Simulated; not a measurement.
The system is LaNi2Ge2.

```
La Ge Ni
1.0
    -2.09217    2.09217    4.94078
     2.09217   -2.09217    4.94078
     2.09217    2.09217   -4.94078
La Ge Ni
1 2 2
Direct
  0.00000 0.00000 0.00000
  0.36339 0.36339 0.00000
  0.63661 0.63661 0.00000
  0.75000 0.25000 0.50000
  0.25000 0.75000 0.50000
```

The cell is a database's computed one.

Base run:

* Program: an electronic-structure code
* Functional: PBEsol
* Potentials or basis: built-in PAW
* Cutoff: 420 eV
* Density cutoff: 1680 eV
* k mesh: 9 × 9 × 9
* Occupations: fermi-dirac, width 0.05 eV
* Spin: collinear spin, ferromagnetic start
* Starting moments: [0.0, 0.0, 0.0, 1.0, 1.0] μB

Its results: band gap on the k mesh none (metal or under the smearing width); pressure -2.6 GPa; net moment 0.00 μB per cell; largest force 0.068 eV/Å.

Q: The run is repeated on the same cell with these changes: functional from PBEsol to r2SCAN; cutoff from 420 eV to 500 eV; density cutoff from 1680 eV to 2000 eV. What comes out?

A: Band gap on the k mesh none (metal or under the smearing width); pressure 0.2 GPa; net moment 0.00 μB per cell; largest force 0.032 eV/Å.

Caveats: the PAW data sets come from PBE, with cores solved anew for the run's functional, which leaves a small shift of forces and pressure; the magnetic or orbital state may not be the lowest (some runs).

Not every run made on this cell is shown here.

Wall times with 5 atoms in the input: PBEsol single point, 31 s on 2 threads of Arm Neoverse V2; r2SCAN band structure, 3 min on 2 threads of Arm Neoverse V1. Launch command: `dft run input.yaml --threads 2 --pin off --max-ram 5632MiB --backend cpu --events-out ev --progress --plain --runs-dir out`. Each time covers all that its run computed. The hosts were shared with other jobs. The program was a development build.
